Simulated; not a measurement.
ZnNi: moving Ni off its site

ZnNi, P4/mmm, a = 2.754 Å, c = 3.214 Å (as given, not relaxed at this level: -9.1 GPa). The structure is a COD entry; whether it is the stable form wasn't checked. The program: PBEsol, PAW, 420 eV, Γ-centred 18×18×14 mesh on 2 atoms, Gaussian smearing 0.15 eV; no spin polarisation.

```
CELL_PARAMETERS angstrom
2.75418 0.00000 0.00000
0.00000 2.75418 0.00000
0.00000 0.00000 3.21400
ATOMIC_POSITIONS crystal
Zn 0.50000 0.50000 0.50000
Ni 0.00000 0.00000 0.00000
```

Atom 2 (Ni) moves by x along the unit vector (-0.545, -0.545, -0.636), with its periodic images; all else is held. y is the free energy of the cell over the start, F the force along the path summed over the moved atoms. Symmetry makes y even in x.

```tsv
x (Å)	y (meV)	F (eV/Å)
-0.3000	?	?
-0.1500	61.4	0.84
0.0000	0.0	0.00
0.0375	3.7	-0.20
0.0750	15.0	-0.40
0.1125	34.1	-0.62
0.1875	97.5	-1.09
0.2250	143.4	-1.36
0.2625	200.1	-1.67
```

Problem. Fit y = c2 x² + c4 x⁴ to the energies of the other rows, give the force constant, and predict energy and force of the missing row.

Solution. Least squares on the rows shown. y = 2640.7 x² + 3812.9 x⁴. The force constant is 2 c2 = 5.28 eV/Å², for the cell as given, at -9.1 GPa (for all images moving together, not for a lone atom). The force −dy/dx at the missing row is 2.00 eV/Å (computed 2.01). At x = -0.3000 the fit asked for gives 268.5 meV. The run gave 268.8 meV, so the fit is 0.3 meV too low, a small miss on the scale of the series.

Cost: 9 runs of about 5.2 core-minutes in all, on Arm Neoverse V2 (shared hosts).